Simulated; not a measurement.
The system is TiAu.

```
Au Ti
1.0
     2.98648    0.00000    0.00000
    -1.49324    2.58636    0.00000
     0.00000    0.00000    4.55402
Au Ti
1 1
Direct
  0.33333 0.66667 0.50000
  0.00000 0.00000 0.00000
```

Measurements of this composition are mostly on another form, of space group No. 51.

Base run:

| Quantity | Value |
| --- | --- |
| Program | unnamed code |
| Functional | PBE |
| Potentials or basis | all-electron LAPW, scalar-relativistic |
| Cutoff | 238 eV (chosen from the basis error) |
| Basis error allowed | 0.001 eV/atom |
| k mesh | 10 × 10 × 6 |
| Occupations | fermi-dirac, width 0.05 eV |
| Spin | no spin polarisation |

Its results: band gap on the k mesh none (metal or under the smearing width); pressure -1.2 GPa.

**Question.** After a change of settings the same cell gave: band gap on the k mesh none (metal or under the smearing width); pressure -7.3 GPa. Which change was it?
A. functional from PBE to PBEsol; occupations from fermi-dirac, width 0.05 eV to gaussian, width 0.1 eV
B. functional from PBE to RPBE; occupations from fermi-dirac, width 0.05 eV to gaussian, width 0.05 eV
C. occupations from fermi-dirac, width 0.05 eV to gaussian, width 0.05 eV

**Answer.** A.

Wall time of the runs with 2 atoms in the input: PBEsol single point, 34 s; PBE single point (2 runs), 32 to 38 s each; RPBE single point, 37 s. They ran on one thread of Arm Neoverse V2. This isn't a like-for-like benchmark. The hosts were shared, and the program was a development build.
